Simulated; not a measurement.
# MnSe (F-43m): further runs

The runs below take MnSe through band structure, single point, equation of state, with LDA.

All numbers are computed with an electronic-structure code; they aren't measurements. Logs are shortened: lines on timing, memory, paths and dates and some standing lists are left out, and cuts for length are marked.

**1. The structure**

The structure is cubic, space group F-43m (No. 216). The conventional cell has a = 5.820 Å, b = 5.820 Å, c = 5.820 Å, α = 90.00°, β = 90.00°, γ = 90.00°. Around Se (site symmetry -43m) lie 4 Mn at 2.52 Å. Around Mn (site symmetry -43m) lie 4 Se at 2.52 Å.

**2. Band structure, LDA, collinear spin, ferromagnetic start**

input.yaml reads:

```yaml
crystal:
  lattice:
    - [0.0, 2.91, 2.91]
    - [2.91, 0.0, 2.91]
    - [2.91, 2.91, 0.0]
  atoms:
    - { symbol: Se, position: [0.75, 0.75, 0.75] }
    - { symbol: Mn, position: [0.0, 0.0, 0.0], spin: 4.0 }
hamiltonian:
  xc: lda
  pseudopotentials: { kind: paw }
magnetization:
  spin_polarized: true
kpoints:
  mp_grid: { grid: [8, 8, 8] }
  band_path:
    path:
      - [[0.0, 0.0, 0.0], [0.5, 0.0, 0.5], [0.5, 0.25, 0.75], [0.375, 0.375, 0.75], [0.0, 0.0, 0.0], [0.5, 0.5, 0.5], [0.625, 0.25, 0.625], [0.5, 0.25, 0.75], [0.5, 0.5, 0.5], [0.375, 0.375, 0.75]]
      - [[0.625, 0.25, 0.625], [0.5, 0.0, 0.5]]
    npoints: 14
scf:
  occupations: { method: fermi_dirac, width: 0.05 }
  n_extra_bands: 6
output:
  forces: true
  stress: true
  eigenvalues: true
  fatbands: true
```

Potentials or basis: built-in PAW.

Command:

```sh
> dft run input.yaml --threads 2 --pin off --max-ram 5632MiB --backend cpu --events-out ev --progress --plain --runs-dir out
```

Standard output:

```text
Warning: RAYON_NUM_THREADS=2 ignored (pool sized by the plan → 2); use --threads N
scf.n_extra_bands = 6 over 16 filled bands (N_el = 31.0): the run solves 22 bands
Engine: dft, aarch64-unknown-linux-gnu
Pseudopotentials: kind: paw
Pseudopotential: Se, paw, valence charge 16, recommended cutoff 420 eV (normal), Se.paw
Pseudopotential: Mn, paw, valence charge 15, recommended cutoff 420 eV (normal), Mn.paw
Functional definition: SPW92
  exchange = slater_x
  correlation = pw_c
Crystal: 2 atoms, lattice volume = 49.284 Å³
Basis set: ecut = 420 eV, 941 PW (Γ)
Bands: 22, of which v1, the nominal top of the filled ones, is band 16 counted from 1 (15 counted from 0)
Symmetry: 24 space group operations
Space group: F-43m (ITA 216), of the structure as read, at distance tolerance 3.7e-5 Å
Magnetic group: BNS 216.74 (UNI 1576), of the structure as read, at distance tolerance 3.7e-5 Å
k-points: 29 of 512 (time reversal used)
Non-local potential: Se, projectors of the file, l = 0: 2, l = 1: 2, l = 2: 3, l = 3: 1
Non-local potential: Mn, projectors of the file, l = 0: 3, l = 1: 2, l = 2: 3, l = 3: 1
PAW form: soft (Blöchl's): semilocal exchange-correlation on the pseudo side does not see the compensation charge
PAW frozen core: Se, regenerated for the run's functional, and the local potential with it (the file was generated under x = pbe(κ = 0.804, μ = 0.2195149727645171), c = pbe(β = 0.06672455060314922))
PAW frozen core: Mn, regenerated for the run's functional, and the local potential with it (the file was generated under x = pbe(κ = 0.804, μ = 0.2195149727645171), c = pbe(β = 0.06672455060314922))
PAW one-centre angular grid: Se, 590 points (default); XC on 64 Gauss nodes
PAW one-centre angular grid: Mn, 590 points (default); XC on 64 Gauss nodes
Initial density: superposition of atomic densities (chi_scale 0.1, normalization cell, long waves kept (reshape's long-wave potential 0.00 eV rms))
Starting moments: Σ|m| = 4 μB on 1 of 2 sites
Initial wavefunctions: pseudopotential atomic-orbital guess
Functional: x = slater, c = lda
SCF iter   1: F=—  HF=-9224.941030 eV  |F-HF|=—  |Δ(HF+E_count)|=         —  Δρ=8.03e-2 (↑8.03e-2 ↓5.02e-2)  dr2=9.20e0  dr2_m=1.53e-1  M=4.151 μB ∫|m|=4.152 μB  β_m=0.30  ethr=3.10e-3  ⟨swp⟩=5.5  Hψ=5305  notcnv=0
Mixer restart at iter 1: flushing history
preconditioner: auto → Kerker (q_TF=auto, 2.525 Å⁻¹)  [metal: Δε(μ)=0.045 eV  Ē_g=8.627 eV  σ=0.050 eV  W_gap=0.22  n_scr=14 (ndim 8)  ℏωp=19.1 eV  f_vac=0.034  D(μ)=2.85/eV (n_scr^D=26)]
spin=Collinear: Kerker preconditioning applied to the charge; magnetization (m = ρ↑ − ρ↓) channel mixes plain (no charge-response kernel on spin).
SCF iter   2: F=—  HF=-9224.657642 eV  |F-HF|=—  |Δ(HF+E_count)|=   2.83e-1  Δρ=3.98e-2 (↑3.98e-2 ↓1.77e-2)  dr2=1.89e0  dr2_m=1.37e-1  M=4.474 μB ∫|m|=4.476 μB  β_m=0.39  ethr=3.10e-3  ⟨swp⟩=3.0  Hψ=3178  notcnv=0  defer=31
[... 7 lines left out ...]
SCF iter  10: F=—  HF=-9224.367320 eV  |F-HF|=—  |Δ(HF+E_count)|=   6.28e-8  Δρ=1.77e-5 (↑5.30e-6 ↓1.77e-5)  dr2=1.98e-7  dr2_m=4.62e-8  M=4.790 μB ∫|m|=4.793 μB  β_m=0.98  ethr=2.54e-8  ⟨swp⟩=1.6  Hψ=1471  notcnv=0  defer=40
SCF iter  11: F=—  HF=-9224.367320 eV  |F-HF|=—  |Δ(HF+E_count)|=   1.76e-8  Δρ=2.41e-6 (↑2.41e-6 ↓1.65e-6)  dr2=1.45e-9  dr2_m=1.23e-9  M=4.791 μB ∫|m|=4.793 μB  β_m=0.98  ethr=6.38e-10  ⟨swp⟩=1.9  Hψ=1541  notcnv=0  defer=40
SCF iter  12: F=-9224.367320 eV  HF=-9224.367320 eV  |F-HF|=1.87e-9  |Δ(HF+E_count)|=   1.36e-9  Δρ=1.24e-6 (↑9.61e-7 ↓1.24e-6)  dr2=2.10e-9  dr2_m=2.21e-11  M=4.791 μB ∫|m|=4.793 μB  ethr=4.67e-12  ⟨swp⟩=3.3  Hψ=4375  notcnv=0
SCF 1 converged in 12 iterations: F = -9224.367320 eV  dr2 = 2.10e-9
NSCF: frozen V_eff on 142 k-points
SCF converged after 12 iterations
Magnetization: 4.7905 μB (17.8953 up, 13.1047 down)
Absolute magnetization: 4.7906 μB (∫|ρ↑−ρ↓|, with the PAW one-centre terms)
Spin contamination: 0.0263 ħ² per cell (⟨S²⟩ above its minimum at these occupations)
Per-site moments (μB) at R_I (Å): [(0.09192182832590978, 1.0395552440677456), (4.1092695200051255, 1.0395552440677456)]
Free energy (F): -9224.367320 eV
Harris-Foulkes:  -9224.367320 eV  (|F-HF|=1.87e-9)
Internal energy: -9224.356234 eV  (E = F + TS)
E sigma→0 (E₀):  -9224.361777 eV
Entropy (-TS):   -0.011086 eV (-5.543 meV/atom)
Fermi energy:    7.791389 eV
--- Per-component energies (eV) ---
  E_band       = -743.338735
  E_kinetic    = 418.388660
  E_local      = -5142.853098  (includes V_loc(G=0)·N_el)
  E_nonlocal   = -333.914638
  E_hartree    = 2323.859451
  E_xc         = -213.218750
  E_vxc        = -239.572796  (∫ρ·V_xc dr)
  E_paw        = -3074.866993  (= ΣΔE_a)
  E_vpaw       = -93.106921  (= ΣTr[D̂ρ^β])
  E_aug_tail   = -0.000652  (compensation charges beyond the density's cutoff)
  E_ewald      = -3204.351529
  E_core_change = 2.601315  (= ΣΔE_core)
  E_smearing   = -0.011086  (= −TS)
  E_closure    = 0.000000  (closes the sum)
  Σ components = -9224.367320   (vs F -9224.367320, Δ=0.00e0)
--- Forces (eV/Å), atoms counted from 1 ---
  atom   1  Se     0.00000000     0.00000000     0.00000000
  atom   2  Mn    -0.00000000     0.00000000     0.00000000
  max |Σ_I F_I| component: 1.16e-16 eV/Å
--- Stress (GPa, compression-positive) ---
       -3.174147       0.000000       0.000000
        0.000000      -3.174147       0.000000
       -0.000000       0.000000      -3.174147
  P = ⅓ Tr σ = -3.1741 GPa (-31.741 kbar)
--- Band table (eV; the first three rows and the last of 58) ---
  k-point 0 ↑: bands = ["-73.2476", "-42.3545", "-42.3545", "-42.3545", "-40.0490", "-40.0490", "-40.0490", "-40.0455", "-40.0455", "-6.1011", "3.3560", "3.3560", "3.3560", "4.8316", "4.8316", "8.3226", "8.3226", "8.3226", "8.4945", "13.3826", "13.3826", "13.3826"]
  k-point 1 ↑: bands = ["-73.2476", "-42.3546", "-42.3545", "-42.3545", "-40.0493", "-40.0491", "-40.0491", "-40.0455", "-40.0455", "-6.0214", "3.2003", "3.3896", "3.3896", "4.8246", "4.8246", "7.2771", "8.1575", "8.1575", "9.4550", "13.2808", "13.6219", "13.6219"]
  k-point 2 ↑: bands = ["-73.2475", "-42.3547", "-42.3545", "-42.3545", "-40.0499", "-40.0492", "-40.0492", "-40.0455", "-40.0455", "-5.8184", "2.8466", "3.4644", "3.4644", "4.8296", "4.8296", "6.1920", "7.7859", "7.7859", "10.1543", "13.5758", "13.9602", "13.9602"]
  k-point 28 ↓: bands = ["-68.8792", "-40.0314", "-40.0313", "-40.0300", "-40.0252", "-40.0250", "-38.0971", "-38.0946", "-38.0942", "-5.0676", "3.7048", "3.8838", "4.7293", "7.7465", "8.2843", "8.7084", "8.9906", "9.4582", "13.6541", "14.7004", "14.9310", "15.5315"]
```

It took 14 s on 2 threads of Arm Neoverse V2, shared host; peak memory 0.39 GiB.

Results:

| Quantity | Value |
| --- | --- |
| Free energy | -9224.3673 eV |
| Pressure | -3.2 GPa |
| Band gap on the k mesh | none (metal or under the smearing width) |
| Net moment | 4.79 μB per cell |
| Absolute moment | 4.79 μB per cell |
| Site moments | Se +0.09; Mn +4.11 μB |

Levels at the corners of the path, in eV from the Fermi level:
Spin up:
| point | band 15 | band 16 | band 17 | band 18 | band 19 | band 20 | band 21 | band 22 |
| --- | --- | --- | --- | --- | --- | --- | --- | --- |
| Γ | -2.96 | 0.53 | 0.53 | 0.53 | 0.70 | 5.59 | 5.59 | 5.59 |
| X | -2.80 | -2.56 | -1.94 | -1.94 | 2.57 | 3.99 | 9.28 | 10.47 |
| W | -2.79 | -2.72 | -2.43 | -1.62 | 4.73 | 5.82 | 6.25 | 7.00 |
| K | -2.88 | -2.57 | -2.12 | -1.45 | 3.42 | 5.39 | 8.06 | 8.46 |
| Γ | -2.96 | 0.53 | 0.53 | 0.53 | 0.70 | 5.59 | 5.59 | 5.59 |
| L | -2.88 | -2.70 | -0.52 | -0.52 | 2.57 | 6.08 | 6.08 | 7.01 |
| U | -2.88 | -2.57 | -2.12 | -1.45 | 3.42 | 5.39 | 8.06 | 8.46 |
| W | -2.79 | -2.72 | -2.43 | -1.62 | 4.73 | 5.82 | 6.25 | 7.00 |
| L | -2.88 | -2.70 | -0.52 | -0.52 | 2.57 | 6.08 | 6.08 | 7.01 |
| K | -2.88 | -2.57 | -2.12 | -1.45 | 3.42 | 5.39 | 8.06 | 8.46 |
| U | -2.88 | -2.57 | -2.12 | -1.45 | 3.42 | 5.39 | 8.06 | 8.46 |
| X | -2.80 | -2.56 | -1.94 | -1.94 | 2.57 | 3.99 | 9.28 | 10.47 |
Spin down:
```tsv
point	band 11	band 12	band 13	band 14	band 15	band 16
Γ	-2.84	-2.84	-2.84	0.66	0.66	1.47
X	-4.77	-2.91	-2.91	-0.06	0.65	0.98
W	-4.09	-3.91	-3.06	-0.04	0.49	0.92
K	-4.39	-3.68	-2.84	0.02	0.72	0.74
Γ	-2.84	-2.84	-2.84	0.66	0.66	1.47
L	-4.86	-2.77	-2.77	0.71	0.76	0.76
U	-4.39	-3.68	-2.84	0.02	0.72	0.74
W	-4.09	-3.91	-3.06	-0.04	0.49	0.92
L	-4.86	-2.77	-2.77	0.71	0.76	0.76
K	-4.39	-3.68	-2.84	0.02	0.72	0.74
U	-4.39	-3.68	-2.84	0.02	0.72	0.74
X	-4.77	-2.91	-2.91	-0.06	0.65	0.98
```

Caveat: a cell with one magnetic atom can't hold antiferromagnetic order, which such compounds often take; semilocal functionals often make such compounds metallic where correlation or magnetic order opens a gap, which also shifts bond lengths; the PAW data sets come from PBE, with cores solved anew for the run's functional, which leaves a small shift of forces and pressure.

**3. Single point, LDA, collinear spin, ferromagnetic start, 23.16 Å³/atom (volume scaled by 0.94)**

input.yaml reads:

```yaml
crystal:
  lattice:
    - [0.0, 2.8505955764, 2.8505955764]
    - [2.8505955764, 0.0, 2.8505955764]
    - [2.8505955764, 2.8505955764, 0.0]
  atoms:
    - { symbol: Se, position: [0.75, 0.75, 0.75] }
    - { symbol: Mn, position: [0.0, 0.0, 0.0], spin: 4.0 }
hamiltonian:
  xc: lda
  pseudopotentials: { kind: paw }
magnetization:
  spin_polarized: true
kpoints:
  mp_grid: { grid: [8, 8, 8] }
scf:
  occupations: { method: fermi_dirac, width: 0.05 }
output:
  forces: true
  stress: true
  eigenvalues: true
```

Potentials or basis: built-in PAW.

Command:

```sh
> dft run input.yaml --threads 2 --pin off --max-ram 5632MiB --backend cpu --events-out ev --progress --plain --runs-dir out
```

Wall time 3.8 s (2 threads of Arm Neoverse V2, shared host); peak memory 0.35 GiB.

It converged, with:

* Free energy: -9224.4083 eV
* Pressure: -1.2 GPa
* Band gap on the k mesh: none (metal or under the smearing width)
* Net moment: 4.58 μB per cell
* Absolute moment: 4.58 μB per cell
* Site moments: Se +0.07; Mn +3.93 μB

Caveat: a cell with one magnetic atom can't hold antiferromagnetic order, which such compounds often take; semilocal functionals often make such compounds metallic where correlation or magnetic order opens a gap, which also shifts bond lengths; the PAW data sets come from PBE, with cores solved anew for the run's functional, which leaves a small shift of forces and pressure.

**4. Single point, LDA, collinear spin, ferromagnetic start, 23.66 Å³/atom (volume scaled by 0.96)**

input.yaml: that of step 3 with these lines changed.

```diff
@@ -2,5 +2,5 @@
   lattice:
-    - [0.0, 2.8505955764, 2.8505955764]
-    - [2.8505955764, 0.0, 2.8505955764]
-    - [2.8505955764, 2.8505955764, 0.0]
+    - [0.0, 2.8706708545, 2.8706708545]
+    - [2.8706708545, 0.0, 2.8706708545]
+    - [2.8706708545, 2.8706708545, 0.0]
   atoms:
```

Command:

```sh
> dft run input.yaml --threads 2 --pin off --max-ram 5632MiB --backend cpu --events-out ev --progress --plain --runs-dir out
```

It took 4 s on 2 threads of Arm Neoverse V2, shared host; peak memory 0.35 GiB.

Results (log left out):

```yaml
Free_energy: -9224.3988 eV
Pressure: -1.9 GPa
Band_gap_on_the_k_mesh: none (metal or under the smearing width)
Net_moment: 4.66 μB per cell
Absolute_moment: 4.66 μB per cell
Site_moments: Se +0.08; Mn +4.00 μB
```

Caveat: a cell with one magnetic atom can't hold antiferromagnetic order, which such compounds often take; semilocal functionals often make such compounds metallic where correlation or magnetic order opens a gap, which also shifts bond lengths; the PAW data sets come from PBE, with cores solved anew for the run's functional, which leaves a small shift of forces and pressure.

**5. Single point, LDA, collinear spin, ferromagnetic start, 24.15 Å³/atom (volume scaled by 0.98)**

input.yaml: that of step 4 with these lines changed.

```diff
@@ -2,5 +2,5 @@
   lattice:
-    - [0.0, 2.8706708545, 2.8706708545]
-    - [2.8706708545, 0.0, 2.8706708545]
-    - [2.8706708545, 2.8706708545, 0.0]
+    - [0.0, 2.8904692102, 2.8904692102]
+    - [2.8904692102, 0.0, 2.8904692102]
+    - [2.8904692102, 2.8904692102, 0.0]
   atoms:
```

Command:

```sh
> dft run input.yaml --threads 2 --pin off --max-ram 5632MiB --backend cpu --events-out ev --progress --plain --runs-dir out
```

It took 4 s on 2 threads of Arm Neoverse V2, shared host; peak memory 0.35 GiB.

It converged, with:

```yaml
Free_energy: -9224.3850 eV
Pressure: -2.6 GPa
Band_gap_on_the_k_mesh: none (metal or under the smearing width)
Net_moment: 4.73 μB per cell
Absolute_moment: 4.73 μB per cell
Site_moments: Se +0.09; Mn +4.05 μB
```

Caveat: a cell with one magnetic atom can't hold antiferromagnetic order, which such compounds often take; semilocal functionals often make such compounds metallic where correlation or magnetic order opens a gap, which also shifts bond lengths; the PAW data sets come from PBE, with cores solved anew for the run's functional, which leaves a small shift of forces and pressure.

**6. Single point, LDA, collinear spin, ferromagnetic start, 24.64 Å³/atom**

input.yaml: that of step 5 with these lines changed.

```diff
@@ -2,5 +2,5 @@
   lattice:
-    - [0.0, 2.8904692102, 2.8904692102]
-    - [2.8904692102, 0.0, 2.8904692102]
-    - [2.8904692102, 2.8904692102, 0.0]
+    - [0.0, 2.91, 2.91]
+    - [2.91, 0.0, 2.91]
+    - [2.91, 2.91, 0.0]
   atoms:
```

Potentials or basis: built-in PAW.

Command:

```sh
> dft run input.yaml --threads 2 --pin off --max-ram 5632MiB --backend cpu --events-out ev --progress --plain --runs-dir out
```

It took 4.1 s on 2 threads of Arm Neoverse V2, shared host; peak memory 0.35 GiB.

It converged, with:

- Free energy: -9224.3673 eV
- Pressure: -3.2 GPa
- Band gap on the k mesh: none (metal or under the smearing width)
- Net moment: 4.79 μB per cell
- Absolute moment: 4.79 μB per cell
- Site moments: Se +0.09; Mn +4.11 μB

Caveat: a cell with one magnetic atom can't hold antiferromagnetic order, which such compounds often take; semilocal functionals often make such compounds metallic where correlation or magnetic order opens a gap, which also shifts bond lengths; the PAW data sets come from PBE, with cores solved anew for the run's functional, which leaves a small shift of forces and pressure.

**7. Single point, LDA, collinear spin, ferromagnetic start, 25.14 Å³/atom (volume scaled by 1.02)**

input.yaml: that of step 6 with these lines changed.

```diff
@@ -2,5 +2,5 @@
   lattice:
-    - [0.0, 2.91, 2.91]
-    - [2.91, 0.0, 2.91]
-    - [2.91, 2.91, 0.0]
+    - [0.0, 2.9292720848, 2.9292720848]
+    - [2.9292720848, 0.0, 2.9292720848]
+    - [2.9292720848, 2.9292720848, 0.0]
   atoms:
```

Command:

```sh
> dft run input.yaml --threads 2 --pin off --max-ram 5632MiB --backend cpu --events-out ev --progress --plain --runs-dir out
```

It took 4.4 s on 2 threads of Arm Neoverse V2, shared host; peak memory 0.36 GiB.

The run converged. Its results:

- Free energy: -9224.3458 eV
- Pressure: -3.8 GPa
- Band gap on the k mesh: none (metal or under the smearing width)
- Net moment: 4.84 μB per cell
- Absolute moment: 4.84 μB per cell
- Site moments: Se +0.10; Mn +4.15 μB

Caveat: a cell with one magnetic atom can't hold antiferromagnetic order, which such compounds often take; semilocal functionals often make such compounds metallic where correlation or magnetic order opens a gap, which also shifts bond lengths; the PAW data sets come from PBE, with cores solved anew for the run's functional, which leaves a small shift of forces and pressure.

**8. Single point, LDA, collinear spin, ferromagnetic start, 25.63 Å³/atom (volume scaled by 1.04)**

input.yaml: that of step 7 with these lines changed.

```diff
@@ -2,5 +2,5 @@
   lattice:
-    - [0.0, 2.9292720848, 2.9292720848]
-    - [2.9292720848, 0.0, 2.9292720848]
-    - [2.9292720848, 2.9292720848, 0.0]
+    - [0.0, 2.9482938651, 2.9482938651]
+    - [2.9482938651, 0.0, 2.9482938651]
+    - [2.9482938651, 2.9482938651, 0.0]
   atoms:
@@ -21 +21,5 @@
   eigenvalues: true
+  write_density: true
+  write_potential: true
+  elf: true
+  volumetric_format: npy
```

Command:

```sh
> dft run input.yaml --threads 2 --pin off --max-ram 5632MiB --backend cpu --events-out ev --progress --plain --runs-dir out
```

Wall time 5.4 s (2 threads of Arm Neoverse V2, shared host); peak memory 0.37 GiB.

Results (log left out):

```
Free energy            : -9224.3203 eV
Pressure               : -4.5 GPa
Band gap on the k mesh : none (metal or under the smearing width)
Net moment             : 4.87 μB per cell
Absolute moment        : 4.87 μB per cell
Site moments           : Se +0.10; Mn +4.19 μB
```

Caveat: a cell with one magnetic atom can't hold antiferromagnetic order, which such compounds often take; semilocal functionals often make such compounds metallic where correlation or magnetic order opens a gap, which also shifts bond lengths; the PAW data sets come from PBE, with cores solved anew for the run's functional, which leaves a small shift of forces and pressure.

**9. Single point, LDA, collinear spin, ferromagnetic start, 26.12 Å³/atom (volume scaled by 1.06)**

input.yaml: that of step 8 with these lines changed.

```diff
@@ -2,5 +2,5 @@
   lattice:
-    - [0.0, 2.9482938651, 2.9482938651]
-    - [2.9482938651, 0.0, 2.9482938651]
-    - [2.9482938651, 2.9482938651, 0.0]
+    - [0.0, 2.9670733132, 2.9670733132]
+    - [2.9670733132, 0.0, 2.9670733132]
+    - [2.9670733132, 2.9670733132, 0.0]
   atoms:
```

Potentials or basis: built-in PAW.

Command:

```sh
> dft run input.yaml --threads 2 --pin off --max-ram 5632MiB --backend cpu --events-out ev --progress --plain --runs-dir out
```

It took 5.4 s on 2 threads of Arm Neoverse V2, shared host; peak memory 0.37 GiB.

Results (log left out):

```
Free energy            : -9224.2906 eV
Pressure               : -5.1 GPa
Band gap on the k mesh : none (metal or under the smearing width)
Net moment             : 4.90 μB per cell
Absolute moment        : 4.90 μB per cell
Site moments           : Se +0.10; Mn +4.22 μB
```

Caveat: a cell with one magnetic atom can't hold antiferromagnetic order, which such compounds often take; semilocal functionals often make such compounds metallic where correlation or magnetic order opens a gap, which also shifts bond lengths; the PAW data sets come from PBE, with cores solved anew for the run's functional, which leaves a small shift of forces and pressure.

**10. Equation of state, LDA, collinear spin, ferromagnetic start**

Potentials or basis: built-in PAW.

This step only gathers the single runs of the series.

What came out:

| Quantity | Value |
| --- | --- |
| Equilibrium volume | 22.10 Å³/atom (rough: see the caveat) |
| Bulk modulus | 24 GPa (rough) |

Energy against volume, from the lowest point:
```csv
volume (Å³/atom),energy (meV/atom)
23.164,0.00
23.656,4.75
24.149,11.65
24.642,20.50
25.135,31.23
25.628,44.03
26.121,58.87
```

Caveat: the fit is doubtful: noisy points or a state that changes with volume; the minimum lies near or beyond the end of the volumes run.
